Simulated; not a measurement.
The structure is an experimental refinement, used without relaxation.

BaAgBi: DFT, PBE, PAW with the program's default frozen-core files, scalar-relativistic.

```yaml
crystal:
  lattice:
    - [4.9423011461, 0.0, 0.0]
    - [-2.4711505731, 4.2801583457, 0.0]
    - [0.0, 0.0, 9.1251]
  atoms:
    - { symbol: Ba, position: [0.0, 0.0, 0.0] }
    - { symbol: Ba, position: [0.0, 0.0, 0.5] }
    - { symbol: Ag, position: [0.3333333333, 0.6666666667, 0.25] }
    - { symbol: Ag, position: [0.6666666667, 0.3333333333, 0.75] }
    - { symbol: Bi, position: [0.3333333333, 0.6666666667, 0.75] }
    - { symbol: Bi, position: [0.6666666667, 0.3333333333, 0.25] }
kpoints:
  mp_grid: { grid: [7, 7, 4] }
  band_path:
    path:
      - [0.0, 0.0, 0.0]
      - [0.5, 0.0, 0.0]
      - [0.3333333333, 0.3333333333, 0.0]
      - [0.0, 0.0, 0.0]
      - [0.0, 0.0, 0.5]
      - [0.5, 0.0, 0.5]
      - [0.3333333333, 0.3333333333, 0.5]
      - [0.0, 0.0, 0.5]
      - [0.5, 0.0, 0.5]
    npoints: 8
scf:
  occupations: { method: fermi_dirac, width: 0.08 }
hamiltonian:
  xc: pbe
  pseudopotentials: { kind: paw }
output:
  forces: true
  stress: true
  eigenvalues: true
  efg: { contact_densities: true }
  populations: true
  bader: true
  dos: { projected: true, de: 0.2, e_range: [-14, 8] }
```

Output:

```
Ag, Ba, Bi: output.efg is read without spin–orbit coupling, which moves field gradients at and beside such atoms by some per cent and up to a factor of two; PAW files take it under magnetization.noncollinear and magnetization.spin_orbit
Engine: dft
Pseudopotentials: kind: paw
Pseudopotential: Ba, paw, valence charge 10, recommended cutoff 420 eV (normal)
Pseudopotential: Ag, paw, valence charge 19, recommended cutoff 420 eV (normal)
Pseudopotential: Bi, paw, valence charge 15, recommended cutoff 420 eV (normal)
Functional definition: PBE
  parameter kappa = 0.804
  parameter beta = 0.06672455060314922
  exchange = pbe_x(kappa = kappa, mu = beta*pi^2/3)
  correlation = pbe_c(beta = beta)
Crystal: 6 atoms, lattice volume = 193.031 Å³
Basis set: ecut = 420 eV, 3829 PW (Γ), exchange–correlation on 72×72×128 points (8 copies of the dense FFT grid, shifted against one another)
Bands: 53, of which v1, the nominal top of the filled ones, is band 44 counted from 1 (43 counted from 0)
Symmetry: 24 space group operations
Space group: P63/mmc (ITA 194), of the structure as read, at distance tolerance 5.8e-5 Å
k-points: 24 of 196
Non-local potential: Ba, projectors of the file, l = 0: 3, l = 1: 2, l = 2: 2, l = 3: 2
Non-local potential: Ag, projectors of the file, l = 0: 3, l = 1: 2, l = 2: 2, l = 3: 1
Non-local potential: Bi, projectors of the file, l = 0: 2, l = 1: 2, l = 2: 2, l = 3: 2
PAW form: soft (Blöchl's): semilocal exchange-correlation on the pseudo side does not see the compensation charge
PAW one-centre angular grid: Ba, 194 points (default); XC on 64 Gauss nodes
PAW one-centre angular grid: Ag, 590 points (default); XC on 64 Gauss nodes
PAW one-centre angular grid: Bi, 590 points (default); XC on 64 Gauss nodes
Initial density: superposition of atomic densities (neutral atoms: chi_scale 0, normalization atom), corrected by the library's trained network
Initial wavefunctions: pseudopotential atomic-orbital guess
Functional: x = pbe(κ = 0.804, μ = 0.2195149727645171), c = pbe(β = 0.06672455060314922)
SCF iter   1: F=—  HF=-51877.301815 eV  |F-HF|=—  |Δ(HF+E_count)|=         —  Δρ=1.75e-3  dr2=1.29e-2  ethr=1.77e-3  ⟨swp⟩=10.0  Hψ=5922  notcnv=0  defer=1
preconditioner: auto → Kerker (q_TF=auto, 2.394 Å⁻¹)  [metal: Δε(μ)=0.154 eV  Ē_g=9.293 eV  σ=0.080 eV  W_gap=0.44  n_scr=36 (ndim 8)  ℏωp=18.5 eV  f_vac=0.000  D(μ)=0.40/eV (n_scr^D=0)]
SCF iter   2: F=—  HF=-51877.301580 eV  |F-HF|=—  |Δ(HF+E_count)|=   2.35e-4  Δρ=9.64e-4  dr2=5.14e-3  ethr=1.46e-5  ⟨swp⟩=2.2  Hψ=2500  notcnv=0  defer=3
SCF iter   3: F=—  HF=-51877.300757 eV  |F-HF|=—  |Δ(HF+E_count)|=   8.23e-4  Δρ=5.78e-4  dr2=2.38e-3  ethr=5.84e-6  ⟨swp⟩=1.6  Hψ=1482  notcnv=0  defer=3
SCF iter   4: F=—  HF=-51877.300043 eV  |F-HF|=—  |Δ(HF+E_count)|=   7.14e-4  Δρ=2.17e-4  dr2=1.92e-4  ethr=2.71e-6  ⟨swp⟩=2.0  Hψ=2117  notcnv=0  defer=3
SCF iter   5: F=—  HF=-51877.300049 eV  |F-HF|=—  |Δ(HF+E_count)|=   5.84e-6  Δρ=8.81e-5  dr2=2.50e-5  ethr=2.18e-7  ⟨swp⟩=2.0  Hψ=1791  notcnv=0  defer=3
SCF iter   6: F=—  HF=-51877.300044 eV  |F-HF|=—  |Δ(HF+E_count)|=   4.98e-6  Δρ=1.94e-5  dr2=1.05e-6  ethr=2.84e-8  ⟨swp⟩=2.0  Hψ=2226  notcnv=0  defer=3
SCF iter   7: F=-51877.300044 eV  HF=-51877.300044 eV  |F-HF|=3.14e-8  |Δ(HF+E_count)|=   3.81e-7  Δρ=5.19e-6  dr2=6.42e-8  ethr=1.14e-10  ⟨swp⟩=9.8  Hψ=7855  notcnv=0
SCF 1 converged in 7 iterations: F = -51877.300044 eV  dr2 = 6.42e-8
  greatest PAW one-centre occupation: 1.000 electrons in one spin orbital (limit 2), on the Ag atom at site 3 (counted from 0), in its partial waves of l = 0
NSCF: frozen V_eff on 65 k-points
SCF converged after 7 iterations
Free energy (F): -51877.300044 eV
Harris-Foulkes:  -51877.300044 eV  (|F-HF|=3.14e-8)
Internal energy: -51877.291007 eV  (E = F + TS)
E sigma→0 (E₀):  -51877.295525 eV
Entropy (-TS):   -0.009037 eV (-1.506 meV/atom)
Fermi energy:    10.748180 eV
--- Per-component energies (eV) ---
  E_band       = -978.813795
  E_kinetic    = 2002.689253
  E_local      = -10738.716526  (includes V_loc(G=0)·N_el)
  E_nonlocal   = 1389.720969
  E_hartree    = 4433.953331
  E_xc         = -1008.758302
  E_vxc        = -1030.533805  (∫ρ·V_xc dr)
  E_paw        = -39584.566905  (= ΣΔE_a)
  E_vpaw       = -1469.888587  (= ΣTr[D̂ρ^β])
  E_aug_tail   = -0.000247  (compensation charges beyond the density's cutoff)
  E_ewald      = -8371.612580
  E_smearing   = -0.009037  (= −TS)
  E_closure    = -0.000000  (closes the sum)
  Σ components = -51877.300044   (vs F -51877.300044, Δ=0.00e0)
--- Forces (eV/Å), atoms counted from 1 ---
  atom   1  Ba     0.00000000     0.00000000    -0.00000000
  atom   2  Ba     0.00000000     0.00000000    -0.00000000
  atom   3  Ag     0.00000000    -0.00000000     0.00000000
  atom   4  Ag    -0.00000000     0.00000000     0.00000000
  atom   5  Bi     0.00000000     0.00000000     0.00000000
  atom   6  Bi    -0.00000000     0.00000000     0.00000000
  max |Σ_I F_I| component: 3.70e-17 eV/Å
--- Stress (GPa, compression-positive) ---
        2.476410       0.000000       0.000000
        0.000000       2.476410       0.000000
        0.000000       0.000000       1.900311
  P = ⅓ Tr σ = 2.2844 GPa (22.844 kbar)
--- PAW observables at the nuclei: V_zz in 10²¹ V/m², potentials from the cell's mean, atoms counted from 1 ---
  atom   1  Ba V_zz =    +0.666229   η = 0.0000   by run symmetry: allowed
            electrostatic potential = -9625.148417 V   contact ρ = 2065467.228360 e/Å³
  atom   2  Ba V_zz =    +0.666229   η = 0.0000   by run symmetry: allowed
            electrostatic potential = -9625.148417 V   contact ρ = 2065467.228360 e/Å³
  atom   3  Ag V_zz =   +12.405813   η = 0.0000   by run symmetry: allowed
            electrostatic potential = -7477.432554 V   contact ρ = 948427.920897 e/Å³
  atom   4  Ag V_zz =   +12.405813   η = 0.0000   by run symmetry: allowed
            electrostatic potential = -7477.432554 V   contact ρ = 948427.920897 e/Å³
  atom   5  Bi V_zz =   -35.791917   η = 0.0000   by run symmetry: allowed
            electrostatic potential = -17831.374154 V   contact ρ = 17906002.401950 e/Å³
  atom   6  Bi V_zz =   -35.791917   η = 0.0000   by run symmetry: allowed
            electrostatic potential = -17831.374154 V   contact ρ = 17906002.401950 e/Å³
--- Band table (eV; the first three rows and the last of 24) ---
  k-point 0: bands = ["-81.6329", "-81.6329", "-45.1206", "-45.1206", "-45.1206", "-45.1206", "-45.1021", "-45.1021", "-17.4869", "-17.4736", "-11.5647", "-11.5647", "-11.5641", "-11.5641", "-11.4876", "-11.4876", "-11.4874", "-11.4874", "-11.4668", "-11.4663", "-3.1498", "-2.6871", "-2.6642", "-2.6642", "-2.6317", "-2.6317", "-0.2643", "0.3560", "5.3652", "5.3652", "5.4837", "5.4837", "5.9220", "5.9220", "5.9987", "6.0280", "6.0280", "6.2172", "7.4828", "9.9637", "9.9637", "10.1550", "10.3997", "10.9095", "10.9095", "10.9257", "11.5169", "12.2354", "12.2354", "12.9846", "12.9846", "14.3997", "14.3997"]
  k-point 1: bands = ["-81.6329", "-81.6329", "-45.1206", "-45.1206", "-45.1205", "-45.1205", "-45.1021", "-45.1021", "-17.4850", "-17.4756", "-11.5646", "-11.5646", "-11.5642", "-11.5642", "-11.4876", "-11.4876", "-11.4875", "-11.4875", "-11.4667", "-11.4664", "-3.0913", "-2.7667", "-2.6595", "-2.6595", "-2.6365", "-2.6365", "-0.1642", "0.2715", "5.3827", "5.3827", "5.4665", "5.4665", "5.9367", "5.9367", "6.0109", "6.0116", "6.0116", "6.1492", "7.7692", "9.3459", "10.0605", "10.0605", "10.6977", "10.6977", "10.8544", "10.9544", "11.9884", "12.3902", "12.3902", "13.3449", "13.3449", "13.6015", "13.6015"]
  k-point 2: bands = ["-81.6329", "-81.6329", "-45.1205", "-45.1205", "-45.1205", "-45.1205", "-45.1021", "-45.1021", "-17.4803", "-17.4803", "-11.5644", "-11.5644", "-11.5644", "-11.5644", "-11.4875", "-11.4875", "-11.4875", "-11.4875", "-11.4665", "-11.4665", "-2.9392", "-2.9392", "-2.6480", "-2.6480", "-2.6480", "-2.6480", "0.0611", "0.0611", "5.4248", "5.4248", "5.4248", "5.4248", "5.9734", "5.9734", "5.9734", "5.9734", "6.0572", "6.0572", "8.4590", "8.4590", "10.3316", "10.3316", "10.3316", "10.3316", "10.9829", "10.9829", "12.8462", "12.8462", "12.8462", "12.8462", "12.9777", "12.9777", "14.1925"]
  k-point 23: bands = ["-81.6329", "-81.6329", "-45.1206", "-45.1206", "-45.1205", "-45.1205", "-45.1021", "-45.1021", "-17.4717", "-17.4717", "-11.5672", "-11.5672", "-11.5649", "-11.5649", "-11.4885", "-11.4885", "-11.4874", "-11.4874", "-11.4623", "-11.4623", "-2.8507", "-2.8507", "-2.7827", "-2.7827", "-2.7628", "-2.7628", "0.3046", "0.3046", "5.6899", "5.6899", "5.8557", "5.8557", "5.8880", "5.8880", "5.9814", "5.9814", "6.1632", "6.1632", "7.0631", "7.0631", "8.3009", "8.3009", "9.6401", "9.6401", "11.5246", "11.5246", "13.4371", "13.4371", "13.8895", "13.8895", "14.2780", "14.2780", "15.0640"]
--- Löwdin populations: 6 sites ---
  site symbol       q [e]
     0     Ba      8.4605
     1     Ba      8.4605
     2     Ag     18.7466
     3     Ag     18.7466
     4     Bi     16.3486
     5     Bi     16.3486
  spilling = 0.010098 (of n_electrons = 88.000000)
--- Bader charges: 6 sites ---
  site symbol  charge [e]  shift [e]
     0     Ba      1.2380     0.0000
     1     Ba      1.2380     0.0000
     2     Ag     -0.4156     0.0000
     3     Ag     -0.4157     0.0000
     4     Bi     -0.8224     0.0000
     5     Bi     -0.8224     0.0000
  estimated error of the sums over rays = 5.7e-4 e
```

populations.tsv:

```
# site	symbol	l	j	q
# orbitals = lowdin
# n_electrons = 88.000000
# spilling = 0.010098
0	Ba	0_5S	-	1.973542
0	Ba	0_6S	-	0.504872
0	Ba	1_5P	-	5.982068
1	Ba	0_5S	-	1.973542
1	Ba	0_6S	-	0.504872
1	Ba	1_5P	-	5.982068
2	Ag	0_4S	-	1.989099
2	Ag	0_5S	-	0.872257
2	Ag	1_4P	-	5.996983
2	Ag	2_4D	-	9.888220
3	Ag	0_4S	-	1.989099
3	Ag	0_5S	-	0.872257
3	Ag	1_4P	-	5.996983
3	Ag	2_4D	-	9.888220
4	Bi	0_6S	-	1.835626
4	Bi	1_6P	-	4.516178
4	Bi	2_5D	-	9.996835
5	Bi	0_6S	-	1.835626
5	Bi	1_6P	-	4.516178
5	Bi	2_5D	-	9.996835
```

bader_charges.tsv:

```
# site	symbol	x_ang	y_ang	z_ang	partial_charge_e	electrons	volume_ang3	relative_density_drop	shared_charge_e	partial_wave_shift_e
# quadrature_error_electrons = 5.7e-4
0	Ba	0.0000	0.0000	0.0000	1.23802	54.76198	28.95	-	1.23802	0.00000
1	Ba	0.0000	0.0000	4.5626	1.23801	54.76199	28.95	-	1.23801	0.00000
2	Ag	0.0000	2.8534	2.2813	-0.41564	47.41564	27.73	-	-0.41564	0.00003
3	Ag	2.4712	1.4267	6.8438	-0.41566	47.41566	27.73	-	-0.41566	0.00003
4	Bi	0.0000	2.8534	6.8438	-0.82235	83.82235	39.84	-	-0.82235	0.00003
5	Bi	2.4712	1.4267	2.2813	-0.82237	83.82237	39.84	-	-0.82237	0.00003
```

Cost: the run behind this (6 atoms in its input) took 36 s of wall time on 2 threads (processor not recorded). The program was a development build.
